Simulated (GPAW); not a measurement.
The system is GaAs.

```
CELL_PARAMETERS angstrom
3.99359 0.00000 0.00000
-1.99680 3.45855 0.00000
0.00000 0.00000 6.58611
ATOMIC_POSITIONS crystal
As 0.66667 0.33333 0.87402
As 0.33333 0.66667 0.37402
Ga 0.66667 0.33333 0.49998
Ga 0.33333 0.66667 0.99998
```

Measurements of this composition are mostly on another form, of space group No. 216.

Program: GPAW 26.7.0. Alike in all runs: potentials or basis GPAW PAW data sets (gpaw-data 1.2.1), pw; cell as given; smearing fermi-dirac 0.05 eV.

Problem. Order these runs on this cell by their band gap on the k mesh, lowest first.
A. level PBE0; spin off; k mesh 3 × 3 × 2; cutoff (eV) 450; ranks 4; maxiter 60; mesh quality coarse
B. level HSE06; spin off; k mesh 3 × 3 × 2; cutoff (eV) 450; ranks 4; maxiter 60; mesh quality coarse
C. level MS2; spin SOC, no magnetisation; k mesh 6 × 6 × 3; cutoff (eV) 600; maxiter 150; band path GMKGALHA,LM,KH; band points 100; spin axis theta (degrees) 0; mesh quality not flagged
D. level optPBE-vdW; spin SOC, no magnetisation; k mesh 6 × 6 × 3; cutoff (eV) 600; maxiter 150; band path GMKGALHA,LM,KH; band points 100; spin axis theta (degrees) 0; mesh quality not flagged

Solution. D (0.42 eV), C (0.81 eV), B (1.36 eV), A (2.12 eV).

Caveats: some runs use coarse meshes; exact exchange converges slowly with the k mesh, and this mesh is small (some runs); spin-orbit coupling was added after a scalar SCF, so levels and gaps hold it while energy, forces, pressure and moments don't (some runs); this program's spin-orbit splittings come out too wide for heavy elements (some runs).

Runs at the PBE level aren't shown here.

Wall times with 4 atoms in the input: optPBE-vdW band structure, 97 s on one thread; HSE06 single point, 1.9 min on 4 MPI ranks; PBE0 single point, 2.1 min on 4 MPI ranks; MS2 band structure, 4.9 min on one thread. They ran on Arm Neoverse V1 or Arm Neoverse V2. The times give a sense of scale, and aren't a controlled comparison. The hosts were shared with other jobs.
